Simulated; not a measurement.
Input and command of a calculation (plane waves; scalar-relativistic PAW potentials unless the input names others):

```yaml
crystal:
  lattice:
    - [-1.7544065422, 1.7546136957, -2.1674907473]
    - [-1.7544065422, 1.7546136957, 2.1674907473]
    - [3.5088130844, 3.5092273914, 0.0]
  atoms:
    - { symbol: Sn, position: [-1.25e-08, -1.25e-08, 0.021158673] }
    - { symbol: Sn, position: [0.5000000125, 0.5000000125, 0.478841327] }
basis:
  ecutwfc: 420
kpoints:
  mp_grid: { grid: [18, 18, 12] }
hamiltonian:
  xc: pbe
  dispersion: d3bj
scf:
  occupations: { method: gaussian, width: 0.15 }
  max_iter: 60
output:
  forces: true
  eigenvalues: true
  stress: true
total_charge: 6
```

```bash
dft run input.yaml --threads 2 --pin off --max-ram 5120MiB --backend cpu --events-out ev --progress --plain --runs-dir out
```

Abridged log:
```
Pseudopotentials: kind: paw
Pseudopotential: Sn, paw, valence charge 14, recommended cutoff 420 eV (normal)
Functional definition: PBE
Crystal: 2 atoms, lattice volume = 53.378 Å³
Basis set: ecut = 420 eV, 1043 PW (Γ), exchange–correlation on 48×48×72 points (8 copies of the dense FFT grid, shifted against one another)
Bands: 15, of which v1, the nominal top of the filled ones, is band 11 counted from 1 (10 counted from 0)
Symmetry: 4 space group operations
Space group: C2/m (ITA 12), of the structure as read, at distance tolerance 3.8e-5 Å
k-points: 1037 of 3888
Initial density: superposition of atomic densities (neutral atoms scaled as one to the charged cell's electrons: chi_scale 0, normalization atom), corrected by the library's trained network
Initial wavefunctions: pseudopotential atomic-orbital guess
Functional: x = pbe(κ = 0.804, μ = 0.21951497), c = pbe(β = 0.06672455)
SCF iter   1: F=—  HF=-12163.621643 eV  |F-HF|=—  |Δ(HF+E_count)|=         —  Δρ=4.50e-1  dr2=9.09e1  ethr=1.77e-3  ⟨swp⟩=6.3  Hψ=102110  notcnv=0
SCF iter   2: F=—  HF=-12123.293492 eV  |F-HF|=—  |Δ(HF+E_count)|=    4.03e1  Δρ=2.44e-1  dr2=3.27e1  ethr=1.77e-3  ⟨swp⟩=4.0  Hψ=58744  notcnv=0  defer=6
SCF iter   3: F=—  HF=-12102.234337 eV  |F-HF|=—  |Δ(HF+E_count)|=    2.11e1  Δρ=4.63e-2  dr2=1.56e0  ethr=1.77e-3  ⟨swp⟩=4.9  Hψ=51491  notcnv=0  defer=10
SCF iter   4: F=—  HF=-12101.912951 eV  |F-HF|=—  |Δ(HF+E_count)|=   3.21e-1  Δρ=1.34e-2  dr2=1.77e-1  ethr=1.77e-3  ⟨swp⟩=4.0  Hψ=34918  notcnv=0  defer=9
SCF iter   5: F=—  HF=-12101.977017 eV  |F-HF|=—  |Δ(HF+E_count)|=   6.41e-2  Δρ=4.88e-3  dr2=2.14e-2  ethr=8.07e-4  ⟨swp⟩=2.6  Hψ=32432  notcnv=0  defer=9
SCF iter   6: F=—  HF=-12101.986256 eV  |F-HF|=—  |Δ(HF+E_count)|=   9.24e-3  Δρ=1.67e-3  dr2=3.84e-3  ethr=9.72e-5  ⟨swp⟩=2.3  Hψ=31465  notcnv=0  defer=10
SCF iter   7: F=—  HF=-12101.987953 eV  |F-HF|=—  |Δ(HF+E_count)|=   1.70e-3  Δρ=7.22e-4  dr2=6.82e-4  ethr=1.74e-5  ⟨swp⟩=2.9  Hψ=28539  notcnv=0  defer=13
SCF iter   8: F=—  HF=-12101.987951 eV  |F-HF|=—  |Δ(HF+E_count)|=   2.49e-6  Δρ=2.49e-4  dr2=3.61e-5  ethr=3.10e-6  ⟨swp⟩=2.3  Hψ=27363  notcnv=0  defer=13
SCF iter   9: F=—  HF=-12101.988105 eV  |F-HF|=—  |Δ(HF+E_count)|=   1.54e-4  Δρ=8.35e-5  dr2=3.38e-6  ethr=1.64e-7  ⟨swp⟩=2.0  Hψ=27494  notcnv=0  defer=12
SCF iter  10: F=—  HF=-12101.988115 eV  |F-HF|=—  |Δ(HF+E_count)|=   9.94e-6  Δρ=2.38e-5  dr2=2.68e-7  ethr=1.54e-8  ⟨swp⟩=2.0  Hψ=27586  notcnv=0  defer=14
SCF iter  11: F=-12101.988115 eV  HF=-12101.988115 eV  |F-HF|=2.13e-8  |Δ(HF+E_count)|=   3.65e-7  Δρ=3.60e-6  dr2=8.15e-9  ethr=4.55e-10  ⟨swp⟩=8.5  Hψ=93906  notcnv=0
SCF 1 converged in 11 iterations: F = -12101.988115 eV  dr2 = 8.15e-9
SCF converged after 11 iterations
Free energy (F): -12101.988115 eV
Harris-Foulkes:  -12101.988115 eV  (|F-HF|=2.13e-8)
Internal energy: -12101.977884 eV  (E = F + TS)
E sigma→0 (E₀):  -12101.982999 eV
Entropy (-TS):   -0.010231 eV (-5.116 meV/atom)
Fermi energy:    5.828296 eV
  E_disp       = -0.783895  (pairwise vdW)
--- Forces (eV/Å), atoms counted from 1 ---
  atom   1  Sn    -1.24163108    -1.24177637     0.00000000
  atom   2  Sn     1.24163108     1.24177637     0.00000000
--- Stress (GPa, compression-positive) ---
       44.529990      -1.077088       0.000000
       -1.077088      44.524520       0.000000
        0.000000       0.000000      46.423434
  P = ⅓ Tr σ = 45.1593 GPa (451.593 kbar)
```

**Question.** What is wrong with this input?

**Answer.** The fault is a net charge on a solid that should be neutral, 6 electrons a cell too few, offset by a uniform background, so that energy and pressure hang on that convention (total_charge: not typed → 6, the first being the value of the sound run). Setting it back cures it. The run converged all the same, with a total energy on another zero, pressure 45.16 GPa (with the neutralising background of the charged cell), largest force 1.756 eV/Å, no gap on the mesh, so convergence alone doesn't show that an input is right. A reference run from the same start on usual settings converged with pressure 0.88 GPa, largest force 0.475 eV/Å, no gap on the mesh.

The run took 30 s on 2 threads of Arm Neoverse V2, on a shared host, peak memory 0.87 GiB.